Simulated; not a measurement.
Energy against total moment in V$_{2}$H

System: V$_{2}$H, the coordinates of a database entry, unrelaxed (space group C2/m); the cell holds 3 atoms. Forces or pressure are large there, so the entry is far from the computed equilibrium and may be faulty or of a sample under other conditions. Source: COD entry 2300580, which need not be the ambient phase.

```xyz
3
Lattice="2.2300 -1.5000 0.0000 2.2300 1.5000 0.0000 -0.4275 0.0000 4.4395" Properties=species:S:1:pos:R:3 pbc="T T T"
V     3.0244    0.0000    3.3296
V     1.0081    0.0000    1.1099
H     2.2300    0.0000    0.0000
```

Site labels below count the atoms in this order, from 1.

Computed with DFT, r2SCAN, PAW, plane waves, scalar-relativistic (development build ahead of 0.2.0).

```
Plane-wave cutoff : 500 eV
k-point mesh      : 10×10×6 (Γ-centred)
Occupations       : Fermi–Dirac smearing, 0.1 eV
```

Site moments are integrals over atomic spheres and don't add up to the total.

r2SCAN tends to overstate moments and magnetic energies in itinerant metals.

For a metal this mesh leaves errors of several meV/atom.

Each run fixes N↑ − N↓ and starts with that moment spread in parallel over the V atoms; no search for lower states follows. F is the free energy per cell, and F(lowest) that of the lowest run, the runs with a free moment included. Each row is one local solution, which need not be the lowest state at that M. The run at M = 0 starts without moments and gives the spin-unpolarised solution; a state with cancelling moments wasn't tried, and may lie lower.

The run at M = 1.20 μB took 13 s on 2 threads of Intel(R) Xeon(R) Platinum 8375C CPU @ 2.90GHz (Ice Lake), with other jobs on the host, peak memory 0.58 GiB.

```csv
fixed M (μB/cell),F − F(lowest) (meV/cell),moments of V1 V2 (μB)
0.00,0,0.00 0.00
0.30,?,?
0.60,33,0.17 0.17
0.90,95,0.25 0.25
1.20,183,0.34 0.34
1.50,288,0.42 0.42
1.80,405,0.51 0.51
2.10,?,?
2.40,672,0.68 0.68
```

(1) Fill in the row for M = 0.30 μB.

(2) Fill in the row for M = 2.10 μB.

## Answers

(1) 7 meV; moments V1 0.09, V2 0.09 μB.

(2) 534 meV; moments V1 0.59, V2 0.59 μB.

With the constraint released: “parallel moments, free total moment [V1 2.00, V2 2.00 μB]” ends at 0.00 μB, 0 meV; “parallel moments scaled by 0.1, free total moment [V1 0.20, V2 0.20 μB]” ends at 0.00 μB, 0 meV.
